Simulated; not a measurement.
Pb: the effect of functional

The system is Pb.

```
Pb
1.0
     0.00000    3.48426    3.48426
     3.48426    0.00000    3.48426
     3.48426    3.48426    0.00000
Pb
2
Cartesian
  1.7421 1.7421 1.7421
  0.0000 0.0000 0.0000
```

This isn't the form of Pb at room conditions, which is fcc.

The cell isn't the ideal one: volume scaled by 1.04.

Alike in all runs:

- Program: an electronic-structure code
- Task: single point
- Potentials or basis: all-electron LAPW, scalar-relativistic
- Cutoff: 224 eV (chosen from the basis error)
- Basis error allowed: 0.001 eV/atom
- k mesh: 7 × 7 × 7
- Occupations: fermi-dirac, width 0.05 eV
- Spin: no spin polarisation

```tsv
functional	pressure (GPa)
LDA	?
PBEsol	-0.7
r2SCAN	-0.2
```

Task: What does the run with functional LDA give?

Result: Pressure -1.8 GPa.

Timing: 3 timed runs behind this (inputs of 2 atoms) took 43 to 83 s of wall time each, on one thread of Intel Xeon at 2.5 GHz (Skylake/Cascade Lake). The hosts were shared, and the program was a development build.
